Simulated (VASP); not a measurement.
# PbClF (P4/nmm) in VASP: single point with PBEsol

Aim: the single point of PbClF with PBEsol.

Everything below comes from runs of VASP 6.6.1. Logs are shortened: lines on timing, memory, paths and dates and some standing lists are left out, and cuts for length are marked.

## (1) The structure

It takes space group P4/nmm (No. 129, tetragonal). Conventional cell: a = 4.106 Å, b = 4.106 Å, c = 7.226 Å, α = 90.00°, β = 90.00°, γ = 90.00°. Around Pb (site symmetry 4mm) lie 4 F at 2.53 Å. Cl (site symmetry 4mm) is surrounded by 5 Pb at 3.09 to 3.20 Å and 4 F at 3.27 Å. F (site symmetry -4m2) has 4 Pb at 2.53 Å and 4 F at 2.90 Å as nearest neighbours.

## (2) Single point, PBEsol

Input file INCAR:

```
PREC = Accurate
ENCUT = 520
EDIFF = 1E-6
ISMEAR = 0
SIGMA = 0.1
LREAL = F
LASPH = T
NELM = 100
ALGO = Fast
ISIF = 2
LWAVE = F
LCHARG = F
GGA = PS
NBANDS = 37
```

Input file KPOINTS:

```
Automatic mesh
0
Gamma
  4 4 4
```

Input file POSCAR:

```
PbClF
1.0
    4.1062000000      0.0000000000      0.0000000000
    0.0000000000      4.1062000000      0.0000000000
    0.0000000000      0.0000000000      7.2264000000
Pb Cl F
2 2 2
Direct
    0.5000000000      0.0000000000      0.2055000000
    0.0000000000      0.5000000000      0.7945000000
    0.5000000000      0.0000000000      0.6485000000
    0.0000000000      0.5000000000      0.3515000000
    0.0000000000      0.0000000000      0.0000000000
    0.5000000000      0.5000000000      0.0000000000
```

Potentials or basis: VASP PAW PBE potentials, release 64 (Pb_d, Cl, F).

Started as:

```sh
$ cat potpaw_PBE.64/Pb_d/POTCAR potpaw_PBE.64/Cl/POTCAR potpaw_PBE.64/F/POTCAR > POTCAR
$ mpirun -np 1 vasp_std > vasp.out
```

OUTCAR:

```text
PREC = Accurate
   ENCUT = 520
   EDIFF = 1E-6
   ISMEAR = 0
   LREAL = F
   LASPH = T
   NELM = 100
   ISIF = 2
   GGA = PS

 ion  position               nearest neighbor table
   1  0.500  0.000  0.206-   5 2.53   6 2.53   6 2.53   5 2.53   4 3.09   4 3.09   4 3.09   4 3.09
                             3 3.20
   2  0.000  0.500  0.794-   5 2.53   6 2.53   5 2.53   6 2.53   3 3.09   3 3.09   3 3.09   3 3.09
                             4 3.20
   3  0.500  0.000  0.648-   2 3.09   2 3.09   2 3.09   2 3.09   1 3.20
   4  0.000  0.500  0.352-   1 3.09   1 3.09   1 3.09   1 3.09   2 3.20
   5  0.000  0.000  0.000-   1 2.53   2 2.53   2 2.53   1 2.53
   6  0.500  0.500  0.000-   1 2.53   2 2.53   1 2.53   2 2.53

  LATTYP: Found a simple tetragonal cell.
 ALAT       =     4.1062000000
 C/A-ratio  =     1.7598753105

  Lattice vectors:

 A1 = (   4.1062000000,   0.0000000000,   0.0000000000)
 A2 = (   0.0000000000,   4.1062000000,   0.0000000000)
 A3 = (   0.0000000000,   0.0000000000,   7.2264000000)

Analysis of symmetry for initial positions (statically):
=====================================================================
 Subroutine PRICEL returns:
 Original cell was already a primitive cell.

 Routine SETGRP: Setting up the symmetry group for a
 simple tetragonal supercell.

 Subroutine GETGRP returns: Found 16 space group operations
 (whereof  8 operations were pure point group operations)
 out of a pool of 16 trial point group operations.

The static configuration has the point symmetry D_2d.
 The point group associated with its full space group is D_4h.

Analysis of symmetry for dynamics (positions and initial velocities):
=====================================================================
 Subroutine PRICEL returns:
 Original cell was already a primitive cell.

 Routine SETGRP: Setting up the symmetry group for a
 simple tetragonal supercell.

 Subroutine GETGRP returns: Found 16 space group operations
 (whereof  8 operations were pure point group operations)
 out of a pool of 16 trial point group operations.

The dynamic configuration has the point symmetry D_2d.
 The point group associated with its full space group is D_4h.

 Subroutine INISYM returns: Found 16 space group operations
 (whereof  8 operations are pure point group operations),
 and found     1 'primitive' translations

----------------------------------------------------------------------------------------

                                     Primitive cell

  volume of cell :     121.8435

  direct lattice vectors                    reciprocal lattice vectors
     4.106200000  0.000000000  0.000000000     0.243534168  0.000000000  0.000000000
     0.000000000  4.106200000  0.000000000     0.000000000  0.243534168  0.000000000
     0.000000000  0.000000000  7.226400000     0.000000000  0.000000000  0.138381490

  length of vectors
     4.106200000  4.106200000  7.226400000     0.243534168  0.243534168  0.138381490

  position of ions in fractional coordinates (direct lattice)
     0.500000000  0.000000000  0.205500000
     0.000000000  0.500000000  0.794500000
     0.500000000  0.000000000  0.648500000
     0.000000000  0.500000000  0.351500000
     0.000000000  0.000000000  0.000000000
     0.500000000  0.500000000  0.000000000

  ion indices of the primitive-cell ions
   primitive index   ion index
                 1           1
                 2           2
                 3           3
                 4           4
                 5           5
                 6           6

----------------------------------------------------------------------------------------

 KPOINTS: Automatic mesh

Automatic generation of k-mesh.
 Grid dimensions read from file:
 generate k-points for:    4    4    4

 Generating k-lattice:

  Cartesian coordinates                     Fractional coordinates (reciprocal lattice)
     0.060883542  0.000000000  0.000000000     0.250000000  0.000000000  0.000000000
     0.000000000  0.060883542  0.000000000     0.000000000  0.250000000  0.000000000
     0.000000000  0.000000000  0.034595373     0.000000000  0.000000000  0.250000000

  Length of vectors
     0.060883542  0.060883542  0.034595373

  Shift w.r.t. Gamma in fractional coordinates (k-lattice)
     0.000000000  0.000000000  0.000000000

 Subroutine IBZKPT returns following result:
 ===========================================

 Found     18 irreducible k-points:

 Following reciprocal coordinates:
            Coordinates               Weight
  0.000000  0.000000  0.000000      1.000000
  0.250000  0.000000  0.000000      4.000000
  0.500000  0.000000  0.000000      2.000000
  0.250000  0.250000  0.000000      4.000000
  0.500000  0.250000  0.000000      4.000000
  0.500000  0.500000  0.000000      1.000000
[... 10 lines left out ...]
  0.500000  0.250000  0.500000      4.000000
  0.500000  0.500000  0.500000      1.000000
   k-points           NKPTS =     18   k-points in BZ     NKDIM =     18   number of bands    NBANDS=     37
   number of dos      NEDOS =    301   number of ions     NIONS =      6
   total plane-waves  NPLWV =  55296
   dimension x,y,z NGX =    32 NGY =   32 NGZ =   54
   dimension x,y,z NGXF=    64 NGYF=   64 NGZF=  108
   ions per type =               2   2   2
   NGX,Y,Z   is equivalent  to a cutoff of  12.96, 12.96, 12.42 a.u.
   NGXF,Y,Z  is equivalent  to a cutoff of  25.91, 25.91, 24.85 a.u.
 SYSTEM =  unknown system
   PREC   = accura    normal or accurate (medium, high low for compatibility)
   ISTART =      0    job   : 0-new  1-cont  2-samecut
   ICHARG =      2    charge: 1-file 2-atom 10-const
   ISPIN  =      1    spin polarized calculation?
   LNONCOLLINEAR =      F non collinear calculations
   LSORBIT =      F    spin-orbit coupling
   LASPH  =      T    aspherical Exc in radial PAW
   ENCUT  =  520.0 eV  38.22 Ry    6.18 a.u.   7.63  7.63 13.44*2*pi/ulx,y,z
   NELM   =    100;   NELMIN=  2; NELMDL= -5     # of ELM steps
   EDIFF  = 0.1E-05   stopping-criterion for ELM
   LREAL  =      F    real-space projection
   EDIFFG = 0.1E-04   stopping-criterion for IOM
   NSW    =      0    number of steps for IOM
   IBRION =     -1    ionic relax: 0-MD 1-quasi-New 2-CG
   NFREE  =      0    steps in history (QN), initial steepest desc. (CG)
   ISIF   =      2    stress and relaxation
   ISYM   =      2    0-nonsym 1-usesym 2-fastsym
   POTIM  = 0.5000    time-step for ionic-motion
   TEBEG  =    0.0;   TEEND  =   0.0 temperature during run
   PSTRESS=    0.0 pullay stress
   NELECT =      56.0000    total number of electrons
   NUPDOWN=      -1.0000    fix difference up-down
   EMIN   =  10.00;   EMAX   =-10.00  energy-range for DOS
   EFERMI =   0.00;   METHOD = LEGACY
   ISMEAR =     0;   SIGMA  =   0.10  broadening in eV -4-tet -1-fermi 0-gaus
   EFERMI_NEDOS =   21; number of points for ismear=-14 and -15
   IALGO  =     68    algorithm
   IMIX   =      4    mixing-type and parameters
     AMIX     =   0.40;   BMIX     =  1.00
     AMIX_MAG =   1.60;   BMIX_MAG =  1.00
  volume/ion in A,a.u.               =      20.31       137.04
  Fermi-wavevector in a.u.,A,eV,Ry     =   1.263388  2.387457 21.716932  1.596149
  Thomas-Fermi vector in A             =   2.396747
   LORBIT       =      0    0 simple, 1 ext, 2 COOP (PROOUT), +10 PAW based schemes
   GGA     = PS    functional components
   LHFCALC =     F    Hartree Fock is set to
   AEXX    =    0.0000 exact exchange contribution
   IVDW    =     0    specifies the selected vdW correction
   LEPSILON=     F    determine dielectric tensor
   LRPA    =     F    only Hartree local field effects (RPA)
 non-spin polarized calculation
 RMM-DIIS sequential band-by-band and
 Gauss-broadening in eV      SIGMA  =   0.10
  energy-cutoff  :      520.00
  volume of cell :      121.84
 maximum number of plane-waves:      3323
 NGX is ok and might be reduce to    32
   NGX = 15   NGY = 15   NGZ = 27

 number of electron      56.0000011 magnetization

 Free energy of the ion-electron system (eV)
  ---------------------------------------------------
  ext. energy  EPLUGINS =         0.00000000
  ---------------------------------------------------
  free energy    TOTEN  =       -26.59101022 eV

  energy without entropy =      -26.59101022  energy(sigma->0) =      -26.59101022

 E-fermi :   3.2885     XC(G=0):  -9.9523

 val. band max:        2.7868872834   @ k =   0.0000   0.0000   0.5000
 cond. band min:       6.1065266807   @ k =   0.0000   0.0000   0.5000
 fundamental gap:      3.3196393973
 Fermi energy:         3.2885295087

 k-point     1 :       0.0000    0.0000    0.0000
  band No.  band energies     occupation
      1     -18.7742      2.00000
      2     -18.3317      2.00000
      3     -12.2179      2.00000
      4     -12.2017      2.00000
      5     -12.1779      2.00000
      6     -12.1779      2.00000
[... 29 lines left out ...]
     36      12.4118      0.00000
     37      13.1999      0.00000

 k-point     2 :       0.2500    0.0000    0.0000
  band No.  band energies     occupation
      1     -18.7066      2.00000
      2     -18.3934      2.00000
      3     -12.1931      2.00000
      4     -12.1833      2.00000
      5     -12.1820      2.00000
      6     -12.1711      2.00000
[... 29 lines left out ...]
     36      13.1115      0.00000
     37      13.6103      0.00000

 k-point     3 :       0.5000    0.0000    0.0000
  band No.  band energies     occupation
      1     -18.5474      2.00000
      2     -18.5474      2.00000
      3     -12.1813      2.00000
      4     -12.1813      2.00000
      5     -12.1621      2.00000
      6     -12.1621      2.00000
[... 29 lines left out ...]
     36      13.2236      0.00000
     37      13.3757      0.00000
[... 521 lines left out ...]
 k-point    17 :       0.5000    0.2500    0.5000
  band No.  band energies     occupation
      1     -18.5408      2.00000
      2     -18.5408      2.00000
      3     -12.2030      2.00000
      4     -12.2030      2.00000
      5     -12.1611      2.00000
      6     -12.1611      2.00000
[... 29 lines left out ...]
     36      12.5294      0.00000
     37      14.7870      0.00000

 k-point    18 :       0.5000    0.5000    0.5000
  band No.  band energies     occupation
      1     -18.5347      2.00000
      2     -18.5347      2.00000
      3     -12.2474      2.00000
      4     -12.2474      2.00000
      5     -12.1386      2.00000
      6     -12.1386      2.00000
[... 29 lines left out ...]
     36      12.6891      0.00000
     37      14.9269      0.00000

------------------------ aborting loop because EDIFF is reached ----------------------------------------

  FORCE on cell =-STRESS in cart. coord.  units (eV):
  Direction    XX          YY          ZZ          XY          YZ          ZX
  --------------------------------------------------------------------------------------
  -------------------------------------------------------------------------------------
  Total       -1.1315010     -1.1315010     -0.8926896      0.0000000      0.0000000     -0.0000000
  in kB      -14.8786432    -14.8786432    -11.7383991      0.0000000      0.0000000     -0.0000000
  external PRESSURE =     -13.8318952 kB  Pullay stress =       0.0000000 kB

 VOLUME and BASIS-vectors are now :
 -----------------------------------------------------------------------------
  energy-cutoff  :      520.00
  volume of cell :      121.84
      direct lattice vectors                 reciprocal lattice vectors
     4.106200000  0.000000000  0.000000000     0.243534168  0.000000000  0.000000000
     0.000000000  4.106200000  0.000000000     0.000000000  0.243534168  0.000000000
     0.000000000  0.000000000  7.226400000     0.000000000  0.000000000  0.138381490

 POSITION                                       TOTAL-FORCE (eV/Angst)
 -----------------------------------------------------------------------------------
      2.05310      0.00000      1.48503         0.000000      0.000000      0.032695
      0.00000      2.05310      5.74137         0.000000      0.000000     -0.032695
      2.05310      0.00000      4.68632        -0.000000      0.000000      0.002979
      0.00000      2.05310      2.54008         0.000000     -0.000000     -0.002979
      0.00000      0.00000      0.00000         0.000000     -0.000000      0.000000
      2.05310      2.05310      0.00000         0.000000      0.000000      0.000000
 -----------------------------------------------------------------------------------
    total drift:                                0.000000     -0.000000      0.000000

  FREE ENERGIE OF THE ION-ELECTRON SYSTEM (eV)
  ---------------------------------------------------
  free  energy   TOTEN  =       -26.5910102153 eV

  energy  without entropy=      -26.5910102153  energy(sigma->0) =      -26.59101022
```

Run time: 72 s. Hardware: 1 thread of Intel Xeon Platinum 8375C at 2.90GHz (Ice Lake), shared host; peak memory 0.26 GiB.

Results:

```yaml
Free_energy: -26.5910 eV
Pressure: -1.4 GPa
Largest_force: 0.033 eV/Å
Band_gap_on_the_k_mesh: 3.32 eV, direct
```

Forces in eV/Å, atoms in the order of the input:
```
Pb   0.000  0.000  0.033
Pb   0.000  0.000 -0.033
Cl   0.000  0.000  0.003
Cl   0.000  0.000 -0.003
F    0.000  0.000  0.000
F    0.000  0.000  0.000
```

Stress tensor (GPa, compression positive):
```
-1.49  0.00  0.00
 0.00 -1.49  0.00
 0.00  0.00 -1.17
```

Levels at points of the mesh, in eV from the valence-band top:
| k point | band 24 | band 25 | band 26 | band 27 | band 28 | band 29 | band 30 | band 31 | band 32 | band 33 |
| --- | --- | --- | --- | --- | --- | --- | --- | --- | --- | --- |
| (0.00, 0.00, 0.00) | -1.46 | -1.46 | -0.97 | -0.97 | -0.28 | 4.33 | 5.38 | 6.45 | 6.45 | 7.37 |
| (0.50, 0.00, 0.00) | -0.94 | -0.92 | -0.92 | -0.10 | -0.10 | 4.36 | 4.36 | 5.62 | 5.62 | 6.22 |
| (0.50, 0.50, 0.00) | -2.13 | -1.08 | -1.08 | -0.48 | -0.48 | 5.05 | 5.05 | 6.16 | 6.16 | 6.50 |
| (0.00, 0.00, 0.50) | -1.69 | -0.94 | -0.77 | -0.77 | 0.00 | 3.32 | 4.90 | 6.84 | 6.84 | 6.98 |
| (0.50, 0.00, 0.50) | -0.94 | -0.81 | -0.81 | -0.13 | -0.13 | 4.13 | 4.13 | 5.67 | 5.67 | 5.80 |
| (0.50, 0.50, 0.50) | -1.96 | -1.85 | -1.85 | -1.00 | -1.00 | 5.05 | 5.05 | 5.90 | 5.90 | 6.73 |

Caveat: the PAW data sets were made with another functional, which shifts forces and pressure a little; spin-orbit coupling is left out, which as a rule narrows the gap of such compounds by several tenths of an eV. A k mesh can miss the band edges.
